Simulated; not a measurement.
The system is CaGe2Pd2.

```
CELL_PARAMETERS angstrom
-2.15458 2.15458 5.05605
2.15458 -2.15458 5.05605
2.15458 2.15458 -5.05605
ATOMIC_POSITIONS crystal
Pd 0.25000 0.75000 0.50000
Pd 0.75000 0.25000 0.50000
Ge 0.62379 0.62379 0.00000
Ge 0.37621 0.37621 0.00000
Ca 0.00000 0.00000 0.00000
```

The cell is a database's computed one.

* Program: an electronic-structure code
* Task: relaxation of cell and atoms
* Functional: revPBE
* Dispersion: D3(BJ)
* Potentials or basis: built-in PAW
* Cutoff: 420 eV (not typed: the program's choice for these potentials)
* k mesh: 9 × 9 × 9
* Occupations: fermi-dirac, width 0.05 eV
* Spin: no spin polarisation

At the start: volume 18.78 Å³/atom.

Question: Where does the relaxation end?

Answer: It ends after 6 steps and the volume is 18.13 Å³/atom (-3.4 %); space group I4/mmm (No. 139, to 0.05 Å).

The path:
| step | energy change (eV) | largest force (eV/Å) | volume (Å³) |
| --- | --- | --- | --- |
| 1 | 0.0000 | 0.1768 | 93.89 |
| 2 | -0.0340 | 0.1546 | 90.73 |
| 3 | -0.0374 | 0.0331 | 90.60 |
| 4 | -0.0381 | 0.0119 | 90.64 |
| 5 | -0.0381 | 0.0005 | 90.66 |
| 6 | -0.0371 | 0.0003 | 90.66 |

Final structure:
```
Pd Ge Ca
1.0
    -2.10998    2.10998    5.09082
     2.10998   -2.10998    5.09082
     2.10998    2.10998   -5.09082
Pd Ge Ca
2 2 1
Direct
  0.25000 0.75000 0.50000
  0.75000 0.25000 0.50000
  0.61987 0.61987 0.00000
  0.38013 0.38013 0.00000
  0.00000 0.00000 0.00000
```

Caveat: the plane-wave basis is chosen anew once the cell has moved, so the energies of steps on either side of that aren't comparable; the PAW data sets come from PBE, with cores solved anew for the run's functional, which leaves a small shift of forces and pressure.

Run time: the revPBE+D3(BJ) cell relaxation behind this (5 atoms in its input) took 41 s of wall time on 2 threads of Intel Xeon Platinum 8175M (Skylake/Cascade Lake), with a peak memory of 0.64 GiB. Launch command: `dft run input.yaml --threads 2 --pin off --max-ram 5632MiB --backend cpu --events-out ev --progress --plain --runs-dir out`. The host was shared with other jobs. The program was a development build.
